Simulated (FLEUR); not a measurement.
Runs of FLEUR MaX-R8.1 (later development tree) on BaBrF. It takes space group P4/nmm (No. 129, tetragonal). The conventional cell has a = 4.508 Å, b = 4.508 Å, c = 7.441 Å, α = 90.00°, β = 90.00°, γ = 90.00°. Around Ba (site symmetry 4mm) lie 4 F at 2.67 Å. Around Br (site symmetry 4mm) lie 5 Ba at 3.40 to 3.41 Å and 4 F at 3.45 Å and 4 Br at 3.89 Å. F (site symmetry -4m2) is surrounded by 4 Ba at 2.67 Å. 

```csv
task,level,muffin-tin radii,max iterations,mixer history,density convergence,gap on the mesh (eV)
band structure,LDA,"Ba 2.57, Br 2.66, F 2.09 bohr",60,15,1e-05 me/bohr^3,(a)
band structure,r2SCAN,"Ba 2.57, Br 2.66, F 2.09 bohr",80,30,0.0001 me/bohr^3,5.37
band structure,PBEsol,"Ba 2.57, Br 2.66, F 2.09 bohr",60,15,1e-05 me/bohr^3,4.72
single point,PBEsol,"Ba 2.52, Br 2.66, F 2.05 bohr",60,15,1e-05 me/bohr^3,4.72
```

Alike in all rows: potentials or basis all-electron, FLAPW; no spin polarisation; cell as given; k mesh 6 × 6 × 4; smearing fermi-dirac 0.05 eV; kmax 4.1 1/bohr.

Task: Estimate the missing entries.

Result: (a) 4.63.

Caveats: spin-orbit coupling is left out, which moves the levels of the heavy elements; the meta-GGA is that of a development version, with a GGA for the radial functions and cores and without core tails (some runs).

A k mesh can miss the band edges, and the runs leave out spin-orbit coupling on Ba, Br.

Not every run made on this cell is shown here.

Wall time of the runs with 6 atoms in the input: PBEsol band structure, 3 min; LDA band structure, 3.3 min; PBEsol single point, 4.1 min; r2SCAN band structure, 5.2 min. They ran on 4 MPI ranks of various Arm Neoverse processors. Launch command of the longest: `inpgen -f crystal.txt -profile fastHighL; mpirun -n 4 fleur_MPI -pe_per_kpt 1; mpirun -n 4 fleur_MPI -pe_per_kpt 1 (bands)`. This isn't a like-for-like benchmark. The hosts were shared, so the times are rough.
